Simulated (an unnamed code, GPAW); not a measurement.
TlBiSe2: GLLB-SC, run from Python

These are simulated results from GPAW 26.7.0, not measurements. The cell began as a database structure and was relaxed with r2SCAN+rVV10 in plane waves (unnamed code). It may be hypothetical. All runs are without spin polarisation.

Space group R-3m (No. 166), trigonal; a = 4.251 Å, c = 22.555 Å in the conventional setting, 29.42 Å³ an atom. Tl has 6 Se at 3.24 Å; Bi has 6 Se at 2.96 Å; Se has 3 Bi at 2.96 Å and 3 Tl at 3.24 Å.

GLLB-SC is a model potential. Its fundamental gap is the Kohn-Sham gap plus a derivative discontinuity, which the script evaluates at the band edges among the listed k points. Its total energy isn't variational and serves nothing here.

The script, run.py:

```python
import json
from ase import Atoms
from gpaw import GPAW, PW, FermiDirac

atoms = Atoms(['Tl', 'Bi', 'Se', 'Se'],
              cell=[[2.125532, 1.227177, 7.518475], [-2.125532, 1.227177, 7.518475], [-0.0, -2.454353, 7.518475]],
              scaled_positions=[[0.5, 0.5, 0.5], [0.0, 0.0, 0.0], [0.739789, 0.739789, 0.739789], [0.260211, 0.260211, 0.260211]],
              pbc=True)
calc = GPAW(mode=PW(400), xc='GLLBSC', kpts={'size': (4, 4, 4), 'gamma': True},
            occupations=FermiDirac(0.02), maxiter=100, legacy_gpaw=True, txt='gpaw.txt')
atoms.calc = calc
res = {'energy': atoms.get_potential_energy(force_consistent=True)}
res['electrons'] = calc.get_number_of_electrons()
res['k'] = calc.get_ibz_k_points().tolist()
res['levels'] = [calc.get_eigenvalues(kpt=i).tolist() for i in range(len(res['k']))]
points = [[0.0, 0.0, 0.0], [0.5, 0.5, 0.5], [0.815572, 0.184428, 0.5], [0.5, -0.184428, 0.184428], [0.5, 0.0, 0.0], [0.342214, -0.342214, 0.0], [0.657786, 0.0, 0.342214], [0.5, 0.0, 0.5]]
bands = calc.fixed_density(kpts=points, symmetry='off', nbands=round(res['electrons']) // 2 + 6, convergence={'bands': -2}, txt='bands.txt')
res['points'] = [bands.get_eigenvalues(kpt=i).tolist() for i in range(len(points))]
homo, lumo = bands.get_homo_lumo()
potential = calc.hamiltonian.xc.response.calculate_discontinuity_potential(homo, lumo)
res['discontinuity'] = bands.hamiltonian.xc.response.calculate_discontinuity(potential)
json.dump(res, open('results.json', 'w'))
print('free energy (eV):', round(res['energy'], 5))
```

Command: `python run.py`.

The log gpaw.txt, trimmed of paths, versions and times, then the last line on the terminal. An iter line gives the energy in eV and the logarithms of the changes of orbitals (plane waves alone) and density (c: converged):

```
___ ___ ___ _ _ _
 |   |   |_  | | | |

 | | | | | . | | | |

 |__ |  _|___|_____|  26.7.0
 |___|_|

Input parameters:
  kpts: {gamma: True,
         size: (4, 4, 4)}
  maxiter: 100
  mode: {ecut: 400.0,
         name: pw}
  occupations: {fixmagmom: False,
                name: fermi-dirac,
                width: 0.02}
  xc: GLLBSC

System changes: positions, numbers, cell, pbc, initial_charges, initial_magmoms

Initialize ...

species:
  Tl:
    name:    Thallium
    Z:       81.0
    valence: 13
    core:    68
    charge:  0.0  # [|e|]
    compensation charges:
      type: gauss
      rc: 0.38  # [Å]
      lmax: 2
    cutoffs:
      filter: 2.11  # [Å]
      core: 2.55  # [Å]
    projectors
    | kind |    occ | energy [eV] | rcut [Å] |

    |------|--------|-------------|----------|

    |   6s |  2.000 |      -9.910 |    1.212 |

    |   6p |  1.000 |      -2.880 |    1.270 |

    |   5d | 10.000 |     -16.502 |    1.191 |

    |    s |        |      17.302 |    1.212 |

    |    p |        |      24.332 |    1.270 |

    |    d |        |      10.709 |    1.191 |

    Using partial waves for Tl as LCAO basis

  Bi:
    name:    Bismuth
    Z:       83.0
    valence: 15
    core:    68
    charge:  0.0  # [|e|]
    compensation charges:
      type: gauss
      rc: 0.38  # [Å]
      lmax: 2
    cutoffs:
      filter: 2.23  # [Å]
      core: 2.33  # [Å]
    projectors
    | kind |    occ | energy [eV] | rcut [Å] |

    |------|--------|-------------|----------|

    |   6s |  2.000 |     -15.926 |    1.286 |

    |   6p |  3.000 |      -6.531 |    1.275 |

    |   5d | 10.000 |     -28.645 |    1.349 |

    |    s |        |      11.285 |    1.286 |

    |    p |        |      20.681 |    1.275 |

    |    d |        |      -1.433 |    1.349 |

    Using partial waves for Bi as LCAO basis

  Se:
    name:    Selenium
    Z:       34.0
    valence: 6
    core:    28
    charge:  0.0  # [|e|]
    compensation charges:
      type: gauss
      rc: 0.27  # [Å]
      lmax: 2
    cutoffs:
      filter: 1.77  # [Å]
      core: 2.61  # [Å]
    projectors
    | kind |    occ | energy [eV] | rcut [Å] |

    |------|--------|-------------|----------|

    |   4s |  2.000 |     -19.929 |    0.847 |

    |   4p |  4.000 |      -9.440 |    1.005 |

    |    s |        |       7.282 |    0.847 |

    |    p |        |      17.771 |    1.005 |

    |    d |        |       0.000 |    0.847 |

    Using partial waves for Se as LCAO basis

Reference energy: -1266713.987137  # eV

Spin-paired calculation

Convergence criteria:
 Maximum [total energy] change in last 3 cyles: 0.0005 eV / valence electron
 Maximum integral of absolute [dens]ity change: 0.0001 electrons / valence electron
 Maximum integral of absolute [eigenst]ate change: 4e-08 eV^2 / valence electron
 Maximum number of scf [iter]ations: 100
 (Square brackets indicate name in SCF output, whereas a 'c' in
 the SCF output indicates the quantity has converged.)

Symmetries present (total): 4

  ( 1  0  0)  ( 0  1  0)  ( 0 -1  0)  (-1  0  0)
  ( 0  1  0)  ( 1  0  0)  (-1  0  0)  ( 0 -1  0)
  ( 0  0  1)  ( 0  0  1)  ( 0  0 -1)  ( 0  0 -1)

64 k-points: 4 x 4 x 4 Monkhorst-Pack grid + [1/8,1/8,1/8]
24 k-points in the irreducible part of the Brillouin zone
       k-points in crystal coordinates                weights
   0:     0.00000000    0.00000000    0.00000000          1/64
   1:     0.00000000    0.00000000    0.25000000          2/64
   2:     0.00000000    0.00000000    0.50000000          1/64
   3:     0.25000000   -0.25000000    0.00000000          2/64
   4:     0.25000000   -0.25000000    0.25000000          4/64
   5:     0.25000000   -0.25000000    0.50000000          2/64
   6:     0.25000000    0.00000000   -0.25000000          4/64
   7:     0.25000000    0.00000000    0.00000000          4/64
   8:     0.25000000    0.00000000    0.25000000          4/64
   9:     0.25000000    0.00000000    0.50000000          4/64
          ...
  23:     0.50000000    0.50000000    0.50000000          1/64

Wave functions: Plane wave expansion
  Cutoff energy: 400.000 eV
  Number of coefficients (min, max): 2088, 2148
  Pulay-stress correction: 0.000000 eV/Ang^3 (de/decut=0.000000)
  Using FFTW library
  ScaLapack parameters: grid=1x1, blocksize=None
  Wavefunction extrapolation:
    Improved wavefunction reuse through dual PAW basis

Occupation numbers: Fermi-Dirac:
  width: 0.0200  # eV

Eigensolver
   Davidson(niter=2)

Densities:
  Coarse grid: 40*40*40 grid
  Fine grid: 80*80*80 grid
  Total Charge: 0.000000

Density mixing:
  Method: separate
  Backend: msr1
  Linear mixing parameter: 0.05
  old densities: 10
  Width of damping distribution: 1.1
  Damping of long wavelength oscillations: 20

Hamiltonian:
  XC and Coulomb potentials evaluated on a 80*80*80 grid
  Using the GLLBSC Exchange-Correlation functional
  External potential:
    NoExternalPotential

XC parameters: GLLBSC functional being used consists of
  -----------------------------------------------------------------------
  | Weight | Module     | Description                                   |

  -----------------------------------------------------------------------
  |  1.000 | SCREENING  | GGA_X_PBE_SOL with 2 nearest neighbor stencil |

  |  1.000 | RESPONSE   | eps=0.0500 eV                                 |

  |  1.000 | XC         | GGA_C_PBE_SOL with 2 nearest neighbor stencil |

  -----------------------------------------------------------------------

Total number of cores used: 1

Number of atoms: 4
Number of atomic orbitals: 26
Number of bands in calculation: 26
Number of valence electrons: 40
Bands to converge: occupied

... initialized

Initializing position-dependent things.

Density initialized from atomic densities
Creating initial wave functions:
  26 bands from LCAO basis set
Positions:
   0 Tl     0.000000    0.000001   11.277712    ( 0.0000,  0.0000,  0.0000)
   1 Bi     0.000000    0.000000    0.000000    ( 0.0000,  0.0000,  0.0000)
   2 Se     0.000000    0.000001   16.686255    ( 0.0000,  0.0000,  0.0000)
   3 Se    -0.000000    0.000000    5.869170    ( 0.0000,  0.0000,  0.0000)

Unit cell:
           periodic     x           y           z      points  spacing
  1. axis:    yes    2.125532    1.227177    7.518475    40     0.0908
  2. axis:    yes   -2.125532    1.227177    7.518475    40     0.0908
  3. axis:    yes   -0.000000   -2.454353    7.518475    40     0.0908

  Lengths:   7.908939   7.908939   7.908939
  Angles:   31.179870  31.179870  31.179866

Effective grid spacing dv^(1/3) = 0.1225

iter:   1   -19.361301
iter:   2   -19.036100   -1.11  -1.14
iter:   3   -53.331068   +0.27  -1.16
iter:   4   -17.565176   +0.30  -1.08
iter:   5   -17.932758   -0.93  -1.31
iter:   6   -17.239451   -2.39  -1.49
iter:   7   -16.975749   -2.56  -1.66
iter:   8   -16.881108   -3.25  -1.57
iter:   9   -16.896244   -2.91  -1.69
iter:  10   -16.947197   -3.34  -1.97
iter:  11   -17.002938   -3.21  -2.17
iter:  12   -16.993577   -4.83  -3.00
iter:  13   -16.982660   -5.17  -3.18
iter:  14   -16.987100c  -5.86  -3.18
iter:  15   -16.987647c  -6.45  -3.85
iter:  16   -16.986840c  -7.09  -4.44c
iter:  17   -16.987092c  -7.69c -4.36c

Converged after 17 iterations.

Energy contributions relative to reference atoms: (reference = -1266713.987137)

Kinetic:       +121.279995
Potential:     -114.574573
External:        +0.000000
XC:             -22.950091
Entropy (-ST):   -0.000000
Local:           -0.742423
SIC:             +0.000000
--------------------------
Free energy:    -16.987092
Extrapolated:   -16.987092

GLLBSC response reference energy: 4.95862 eV (from HOMO)

Showing only first 2 kpts
 Kpt  Band  Eigenvalues  Occupancy
  0    18      3.47309    2.00000
  0    19      4.95850    1.99997
  0    20      5.40734    0.00003
  0    21      6.76171    0.00000

  1    18      3.56464    2.00000
  1    19      4.01661    2.00000
  1    20      6.94281    0.00000
  1    21      7.14680    0.00000

Fermi level: 5.18292

Gap: 0.449 eV
Transition (v -> c):
  (s=0, k=0, n=19, [0.00, 0.00, 0.00]) -> (s=0, k=0, n=20, [0.00, 0.00, 0.00])
No difference between direct/indirect transitions

free energy (eV): -16.98709
```

The gap in the log is over the mesh alone; results.json adds the listed points. GLLB-SC gives a gap of 0.64 eV (0.449 eV Kohn-Sham over the listed points plus 0.196 eV discontinuity). On the same cell, plane-wave PBE (unnamed code, 8×8×8 k points and the special points) gives a gap of 0.12 eV and r2SCAN a gap of 0.36 eV; on shared hosts these took about 17 and 43 core-seconds on the 4-atom cell. Spin-orbit coupling, left out in all these runs, can cut or reorder the gap by tenths of an eV, up to about 1 eV with Pb or Bi.

Spin-orbit coupling is left out; in compounds of Pb, Bi, Tl or Hg it can lower a gap by up to about 1 eV, split its edges or invert the bands.
